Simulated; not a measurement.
Computed with an electronic-structure code, DFT PBE, scalar-relativistic, plane waves, PAW, and for the lanthanide a 4f-in-core norm-conserving potential. All cells share a 690 eV cutoff and Γ-centred k meshes spaced about 0.3 Å⁻¹ or finer (0.25 for metals, 2π included). No spin polarisation. Cell and atoms relax within the symmetry of the start, first on a coarse mesh.

One candidate of a structure search for TbGa2 was a random cell (R-3m), with a guessed size:

```cif
data_structure
_symmetry_space_group_name_H-M 'R-3m:H'
_symmetry_Int_Tables_number 166
_cell_length_a 4.0378
_cell_length_b 4.0378
_cell_length_c 15.8567
_cell_angle_alpha 90.000
_cell_angle_beta 90.000
_cell_angle_gamma 120.000
_cell_volume 223.89
loop_
_atom_site_label
_atom_site_type_symbol
_atom_site_symmetry_multiplicity
_atom_site_Wyckoff_symbol
_atom_site_fract_x
_atom_site_fract_y
_atom_site_fract_z
_atom_site_occupancy
Tb1 Tb 3 a 0.00000 0.00000 0.00000 1
Ga1 Ga 6 c 0.00000 0.00000 0.74098 1
```

**Question.** What does it relax into?

**Answer.** It goes from R-3m at 24.9 Å³/atom to R-3m at 24.1 Å³/atom. Conventional cell: a = 3.973 Å, c = 15.855 Å. Tb is surrounded by 6 Ga at 3.06 Å, 2 Ga at 3.26 Å and 6 Tb at 3.97 Å; around Ga lie 3 Ga at 2.60 Å, 3 Tb at 3.06 Å and 1 Tb at 3.26 Å.

```
Tb Ga
1.0
     1.98657    1.14695    5.28496
    -1.98657    1.14695    5.28496
     0.00000   -2.29390    5.28496
Tb Ga
1 2
Cartesian
  0.0000 0.0000 0.0000
  0.0000 0.0000 12.5967
  0.0000 0.0000 3.2581
```

**Question.** How far does this end lie above the lowest TbGa2 cell of the search, and what is that cell?

**Answer.** It lies 0.32 eV/atom above the lowest cell, into which a cell as deposited in COD also relaxes. That cell is of the AlB2 type. Space group P6/mmm (No. 191), hexagonal, a = 4.220 Å, c = 4.094 Å. Around Tb lie 12 Ga at 3.18 Å and 8 Tb at 4.09–4.22 Å; Ga is surrounded by 3 Ga at 2.44 Å and 6 Tb at 3.18 Å. Counting all near atoms (those within 1.25 times the shortest distance at each site; a plus sign parts nearer from farther groups), the guess's end has Tb 8, Ga 3+3 and the lowest cell has Tb 12, Ga 3. The lowest cell has 21.0 Å³/atom and no gap on its mesh; the guess's end has none either.

The guess's end is held by its symmetry and can be a saddle point. Forms with larger cells weren't tried and may lie lower. Some types were kept out of the candidates beforehand, so the set may lack a known form.

The lanthanide is trivalent by construction, without f bands, f moments or other valences.

Run times: 5 of the runs behind this (PBE cell relaxation; inputs of 3 atoms) took 40 s to 2.1 min of wall time each (median 44 s), on one thread of Intel Xeon 6975P-C (Granite Rapids). Launch command: `dft run input.yaml --threads 1 --pin off --max-ram 2816MiB --backend cpu --events-out ev --progress --plain --runs-dir out`. The hosts were shared, so the times are rough. The program was a development build.
